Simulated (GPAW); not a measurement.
Wanted: a Python script for a GPAW 26.7.0 run.

```yaml
Task: single point
Functional: PBE
Potentials_or_basis: GPAW PAW data sets (gpaw-data 1.2.1)
Cutoff: 600 eV
Basis: pw
k_mesh: 7 × 10 × 10
Occupations: fermi-dirac, width 0.05 eV
Spin: no spin polarisation
Maxiter: 150
```

The structure of TiSi lies in POSCAR:

```
TiSi
1.0
    3.7989490000      0.0000000000      0.0000000000
    0.0000000000      1.8066970000      2.1394810000
    0.0000000000     -1.8066970000      2.1394810000
Ti Si
1 1
Direct
    0.0000000000      0.0448360000      0.0448360000
    0.5000000000      0.5566640000      0.5566640000
```

The cell comes from a database or a generator and needn't be the stable form of this composition.

One way to write it, as run:

run.py

```python
from ase.io import read
from gpaw import PW
from gpaw.dft import DFT

atoms = read('POSCAR')

dft = DFT(atoms,
          mode=PW(600),
          xc='PBE',
          kpts={'size': (7, 10, 10), 'gamma': True},
          occupations={'name': 'fermi-dirac', 'width': 0.05},
          nbands=18,
          convergence={'density': 1e-05, 'energy': 1e-05},
          maxiter=150,
          txt='gpaw.txt')
print(f'Energy: {dft.calculate_energy():.6f} eV')
print('Forces (eV/A):')
print(dft.calculate_forces().round(4))
print('Stress (eV/A^3):', dft.calculate_stress().round(6))
dft.write_gpw_file('gs.gpw')
```

Potentials or basis: GPAW PAW data sets (gpaw-data 1.2.1), pw.

Launch:

```console
$ OMP_NUM_THREADS=1 python run.py
```

It gave:

```yaml
Pressure: -0.1 GPa
Largest_force: 0.045 eV/Å
Band_gap_on_the_k_mesh: none (metal or under the smearing width)
```

Wall time 27 s on 1 thread of Arm Neoverse V2, with other jobs on the host, peak memory 0.19 GiB.
